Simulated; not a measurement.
# BeCo: the cost of one run

Program: an electronic-structure code. Level of theory: DFT PBE, with the methods named in each step. These are calculated values, not measurements.

### Step 1. The system as given

It takes space group Pm-3m (No. 221, cubic). Conventional cell: a = 2.606 Å, b = 2.606 Å, c = 2.606 Å, α = 90.00°, β = 90.00°, γ = 90.00°. Be (site symmetry m-3m) has 8 Co at 2.26 Å as nearest neighbours. Around Co (site symmetry m-3m) lie 8 Be at 2.26 Å.

As a file:

```
CELL_PARAMETERS angstrom
0.00000 2.60600 2.60600
2.60600 0.00000 0.00000
0.00000 2.60600 -2.60600
ATOMIC_POSITIONS crystal
Be 0.00000 0.00000 0.00000
Be 0.50000 0.00000 0.50000
Co 0.50000 0.50000 0.00000
Co 0.00000 0.50000 0.50000
```

In patterns such as +-, the signs follow the magnetic atoms in the order of the input.

Atoms are numbered in the order of the input: Be1, Be2, Co3, Co4.

### Step 2. Parallel moments, PAW

The input, input.yaml:

```yaml
crystal:
  lattice:
    - [0.0, 2.606, 2.606]
    - [2.606, 0.0, 0.0]
    - [0.0, 2.606, -2.606]
  atoms:
    - { symbol: Be, position: [0.0, 0.0, 0.0] }
    - { symbol: Be, position: [0.5, 0.0, 0.5] }
    - { symbol: Co, position: [0.5, 0.5, 0.0], spin: 2.0 }
    - { symbol: Co, position: [0.0, 0.5, 0.5], spin: 2.0 }
magnetization:
  spin_polarized: true
kpoints:
  mp_grid: { grid: [8, 11, 8] }
scf:
  occupations: { method: fermi_dirac, width: 0.05 }
  lower_state_search: "off"
hamiltonian:
  xc: pbe
  pseudopotentials: { kind: paw }
output:
  forces: true
  stress: true
  eigenvalues: true
  populations: true
  write_density: true
  write_potential: true
  elf: true
  volumetric_format: npy
```

Command:

```sh
$ dft run input.yaml --threads 2 --pin off --max-ram 6144MiB --backend cpu --events-out ev --progress --plain --runs-dir out
```

**Question.** How long does this run take on 2 threads of AMD EPYC 7B13 (Zen 3), shared host, and how much memory does it need?

About 7.6 s, with a peak of 0.46 GiB.
